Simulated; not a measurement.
Level of theory: DFT PBE, scalar-relativistic, plane waves, PAW. All cells share a 420 eV cutoff and Γ-centred k meshes spaced at most about 0.3 Å⁻¹ (about 0.25 or finer for metals, 2π included). Cells run with spin keep no moment; the others have no spin polarisation.

All energies are static (0 K, no zero-point motion).

**Question.** Which of these relaxed structures of Mo2SeS3 is the lowest in energy?
A. Space group P3m1 (No. 156), trigonal, a = 3.218 Å, c = 14.785 Å. Around Mo on its first site lie 6 S at 2.42 Å; Mo on its second site has 3 S at 2.41 Å and 3 Se at 2.53 Å; Se has 3 Mo at 2.53 Å; S on its first site is surrounded by 3 Mo at 2.42 Å; 2 more sites not described.
B. Space group P4mm (No. 99), tetragonal, a = 4.974 Å, c = 4.648 Å. Around Mo lie 1 S at 2.22 Å, 3 S at 2.43–2.49 Å and 2 Se at 2.62 Å; Se is surrounded by 4 Mo at 2.62 Å and 4 S at 2.96 Å; S on a site of symmetry 4mm has 4 Mo at 2.49 Å; around S on a site of symmetry 2mm lie 1 Mo at 2.22 Å, 1 Mo at 2.43 Å and 2 Se at 2.96 Å.

**Answer.** A. The other, B, lies 0.75 eV/atom higher. Counting S or Se atoms around Mo (for each partner element, those within 1.25 times its shortest distance or 1.15 times the sum of covalent radii, where it is the nearest in units of that sum or under 1.3): A has Mo 6; B has Mo 6. Origin: A, reached from a Materials Project cell; B, invented.

No dispersion correction is applied, so the spacing and binding between layers, chains or molecules are poorly described (P3m1), and this can change margins and order among such cells. Cells relaxed within their symmetry can be saddle points. Some structure types and database cells were kept out of the candidates from the start, so a known form may be missing.
